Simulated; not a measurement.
## CaF2: stiffness from a series of strains

```xyz
3
Lattice="0.0000 2.7313 2.7313 2.7313 0.0000 2.7313 2.7313 2.7313 0.0000" Properties=species:S:1:pos:R:3 pbc="T T T"
Ca    0.0000    0.0000    0.0000
F     1.3656    1.3656    1.3656
F     4.0969    4.0969    4.0969
```

Atom numbers follow the list: Ca1, F2, F3.

The geometry is COD entry 5000222, unchecked; take it as a test cell.

The calculation used DFT, LDA, all-electron LAPW, scalar-relativistic.

Numerical set-up: a Γ-centred 10×10×10 k mesh, Fermi–Dirac smearing of 0.03 eV, basis error target 0.5 meV/atom, no spin polarisation.

The strain is applied along the Cartesian axes of the cell as listed (γ is the engineering shear, twice εxy = εyz = εzx). Fractional coordinates are held (clamped ions).

σ is the change of stress from the unstrained cell, whose pressure is -6.46 GPa (positive in compression); in σ tension is positive, so slopes are stress–strain coefficients at that pressure.

Only quantities that a quadratic follows smoothly over the whole series are listed; rougher ones are left out.

```tsv
γ	σxy (GPa)
-0.0200	-0.75
-0.0100	-0.35
0.0000	0.00
0.0200	0.61
```

Q: Fit the series and read off the stiffness at zero strain.

A: Least-squares fits y = p0 + p1 x + p2 x² to the rows give σxy (GPa): p1 = 33.9, p2 = -180. So C44 (clamped ions) = 34 GPa.

Q: One run, at γ = 0.0100, is withheld. Predict its row.

A: The fits give 0.32; the run gave 0.32.

Cost: 5 timed runs behind this (inputs of 3 atoms) took 19 to 26 s of wall time each (median 25 s), on one thread of Arm Neoverse V2. Launch command: `dft run input.yaml --threads 1 --pin off --max-ram 4096MiB --backend cpu --events-out ev --progress --plain --runs-dir out`. The hosts were shared with other jobs. The program was a development build.
